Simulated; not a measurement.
## Property card for CaMn2Bi2

Theory: DFT r2SCAN, scalar-relativistic, plane waves, PAW.

Settings: cutoff 500 eV, Γ-centred mesh 12×12×6 on the computed 5-atom cell, Gaussian smearing of 0.10 eV; collinear spin from starting moments 0 4.96 4.96 0 0 μB.

The structure is relaxed at this level of theory with its symmetry kept. Whether it is the stable form of this composition wasn't checked.

It takes space group P-3m1 (No. 164, trigonal). The conventional cell has a = 4.676 Å, b = 4.676 Å, c = 7.668 Å, α = 90.00°, β = 90.00°, γ = 120.00°. Ca (site symmetry -3m) is surrounded by 6 Bi at 3.29 Å. Mn (site symmetry 3m) is surrounded by 4 Bi at 2.87 to 2.91 Å. Bi (site symmetry 3m) is surrounded by 4 Mn at 2.87 to 2.91 Å and 3 Ca at 3.29 Å.

```json
{"Volume per atom": "29.03 Å³", "Formation energy from the elements' standard states (uncorrected)": "-0.383 eV/atom", "Generalised Kohn–Sham band gap": "none (metal)", "Density of states at the Fermi level": "0.93 states/eV per cell", "Löwdin character within 0.5 eV of the Fermi level": "Mn 3d 73 %, Bi 6p 9 %, unprojected 16 %", "Bader charges (e)": "Ca (1 in the cell) 1.42, Mn (2 in the cell) 0.74, Bi (2 in the cell) -1.45", "Total moment": "9.87 μB per cell", "Site moments (μB; atoms counted from 1 over the whole cell)": "Ca (atom 1) 0.07, Mn (atom 2) 4.51, Mn (atom 3) 4.51"}
```

The state reached may not be the lowest one. Spin-orbit coupling is left out, which matters for the bands of heavy elements. The run saw a state lower than the one given here. Only parallel moments were tried here.

Only this magnetic start was tried.

Cost: 1 run of about 8.4 core-minutes, on Arm Neoverse V1 (shared hosts).